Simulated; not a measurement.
A relaxation computed with an electronic-structure code, from input to last step.

```yaml
crystal:
  lattice:
    - [1.4186513254, 0.8190587246, 4.92447]
    - [-1.4186513254, 0.8190587246, 4.92447]
    - [0.0, -1.6381174492, 4.92447]
  atoms:
    - { symbol: Li, position: [0.0, 0.0, 0.0] }
    - { symbol: V, position: [0.5, 0.5, 0.5], spin: 1.27 }
    - { symbol: O, position: [0.2418, 0.2418, 0.2418] }
    - { symbol: O, position: [0.7582, 0.7582, 0.7582] }
basis:
  ecutwfc: 420
kpoints:
  mp_grid: { grid: [6, 6, 6] }
hamiltonian:
  xc: pbe
scf:
  occupations: { method: gaussian, width: 0.1 }
  lower_state_search: "off"
output:
  forces: true
  stress: true
  eigenvalues: true
  populations: true
magnetization:
  spin_polarized: true
relax:
  adjacent_minimum: "off"
  f_tol: 0.04
  max_steps: 70
  cell: { stress_tol: 0.4 }
```

```bash
dft run input.yaml --threads 1 --pin off --max-ram 2560MiB --backend cpu --events-out ev --progress --plain --runs-dir out
```

Theory: DFT PBE, scalar-relativistic, plane waves, PAW.

Of 10 frames 10 are shown, positions in Å and forces in eV/Å; the SCF threshold varies from step to step. Steps run on the plane waves of an earlier cell, with a Pulay correction in the pressure. The basis is chosen afresh for the last frame, the zero of the energies, and at times for earlier ones too; energy and pressure step there, also at an unchanged geometry. Here that happened at step 8 (-2 meV/atom, 0.4 GPa); the frames before carry an error of that size.

```xyz
4
Lattice="1.4187 0.8191 4.9245 -1.4187 0.8191 4.9245 0.0000 -1.6381 4.9245" Properties=species:S:1:pos:R:3:forces:R:3 pbc="T T T" step=1 free_energy_over_end_meV_per_atom=26.61 pressure_GPa=11.39
Li    0.0000    0.0000    0.0000    0.0000    0.0000    0.0000
V     0.0000    0.0000    7.3867    0.0000    0.0000    0.0000
O     0.0000    0.0000    3.5722    0.0000    0.0000    1.3657
O     0.0000    0.0000   11.2012    0.0000    0.0000   -1.3657
4
Lattice="1.4279 0.8244 4.9372 -1.4279 0.8244 4.9372 0.0000 -1.6488 4.9372" Properties=species:S:1:pos:R:3:forces:R:3 pbc="T T T" step=2 free_energy_over_end_meV_per_atom=6.07 pressure_GPa=4.50
Li    0.0000    0.0000    0.0000    0.0000    0.0000    0.0000
V     0.0000    0.0000    7.4057    0.0000    0.0000    0.0000
O     0.0000    0.0000    3.6128    0.0000    0.0000    0.5037
O     0.0000    0.0000   11.1987    0.0000    0.0000   -0.5037
4
Lattice="1.4342 0.8280 4.9502 -1.4342 0.8280 4.9502 0.0000 -1.6560 4.9502" Properties=species:S:1:pos:R:3:forces:R:3 pbc="T T T" step=3 free_energy_over_end_meV_per_atom=2.64 pressure_GPa=0.78
Li    0.0000    0.0000    0.0000    0.0000    0.0000    0.0000
V     0.0000    0.0000    7.4252    0.0000    0.0000    0.0000
O     0.0000    0.0000    3.6398    0.0000    0.0000    0.0097
O     0.0000    0.0000   11.2107    0.0000    0.0000   -0.0097
4
Lattice="1.4382 0.8304 4.9400 -1.4382 0.8304 4.9400 0.0000 -1.6607 4.9400" Properties=species:S:1:pos:R:3:forces:R:3 pbc="T T T" step=4 free_energy_over_end_meV_per_atom=2.40 pressure_GPa=0.81
Li    0.0000    0.0000    0.0000    0.0000    0.0000    0.0000
V     0.0000    0.0000    7.4100    0.0000    0.0000    0.0000
O     0.0000    0.0000    3.6326    0.0000    0.0000   -0.0564
O     0.0000    0.0000   11.1873    0.0000    0.0000    0.0564
4
Lattice="1.4436 0.8335 4.9252 -1.4436 0.8335 4.9252 0.0000 -1.6670 4.9252" Properties=species:S:1:pos:R:3:forces:R:3 pbc="T T T" step=5 free_energy_over_end_meV_per_atom=2.08 pressure_GPa=0.43
Li    0.0000    0.0000    0.0000    0.0000    0.0000    0.0000
V     0.0000    0.0000    7.3879    0.0000    0.0000    0.0000
O     0.0000    0.0000    3.6193    0.0000    0.0000   -0.0584
O     0.0000    0.0000   11.1564    0.0000    0.0000    0.0584
4
Lattice="1.4500 0.8372 4.9252 -1.4500 0.8372 4.9252 0.0000 -1.6743 4.9252" Properties=species:S:1:pos:R:3:forces:R:3 pbc="T T T" step=6 free_energy_over_end_meV_per_atom=2.27 pressure_GPa=-0.34
Li    0.0000    0.0000    0.0000    0.0000    0.0000    0.0000
V     0.0000    0.0000    7.3878    0.0000    0.0000    0.0000
O     0.0000    0.0000    3.6111    0.0000    0.0000    0.0034
O     0.0000    0.0000   11.1646    0.0000    0.0000   -0.0034
4
Lattice="1.4478 0.8359 4.9263 -1.4478 0.8359 4.9263 0.0000 -1.6718 4.9263" Properties=species:S:1:pos:R:3:forces:R:3 pbc="T T T" step=7 free_energy_over_end_meV_per_atom=2.12 pressure_GPa=-0.01
Li    0.0000    0.0000    0.0000    0.0000    0.0000    0.0000
V     0.0000    0.0000    7.3895    0.0000    0.0000    0.0000
O     0.0000    0.0000    3.6137    0.0000    0.0000   -0.0006
O     0.0000    0.0000   11.1653    0.0000    0.0000    0.0006
4
Lattice="1.4478 0.8359 4.9263 -1.4478 0.8359 4.9263 0.0000 -1.6718 4.9263" Properties=species:S:1:pos:R:3:forces:R:3 pbc="T T T" step=8 free_energy_over_end_meV_per_atom=0.07 pressure_GPa=0.37
Li    0.0000    0.0000    0.0000    0.0000    0.0000    0.0000
V     0.0000    0.0000    7.3895    0.0000    0.0000    0.0000
O     0.0000    0.0000    3.6137    0.0000    0.0000   -0.0008
O     0.0000    0.0000   11.1653    0.0000    0.0000    0.0008
4
Lattice="1.4499 0.8371 4.9267 -1.4499 0.8371 4.9267 0.0000 -1.6742 4.9267" Properties=species:S:1:pos:R:3:forces:R:3 pbc="T T T" step=9 free_energy_over_end_meV_per_atom=0.15 pressure_GPa=0.02
Li    0.0000    0.0000    0.0000    0.0000    0.0000    0.0000
V     0.0000    0.0000    7.3901    0.0000    0.0000    0.0000
O     0.0000    0.0000    3.6123    0.0000    0.0000   -0.0007
O     0.0000    0.0000   11.1679    0.0000    0.0000    0.0007
4
Lattice="1.4499 0.8371 4.9267 -1.4499 0.8371 4.9267 0.0000 -1.6742 4.9267" Properties=species:S:1:pos:R:3:forces:R:3 pbc="T T T" step=10 free_energy_over_end_meV_per_atom=0.00 pressure_GPa=0.03
Li    0.0000    0.0000    0.0000    0.0000    0.0000    0.0000
V     0.0000    0.0000    7.3901    0.0000    0.0000    0.0000
O     0.0000    0.0000    3.6123    0.0000    0.0000   -0.0008
O     0.0000    0.0000   11.1679    0.0000    0.0000    0.0008
```

The run took 32 s on 1 thread of Arm Neoverse V2 (shared host), peak memory 0.33 GiB.

The k mesh is coarse. The cell holds one magnetic atom, so it can only be ferromagnetic; an antiferromagnetic order may lie lower.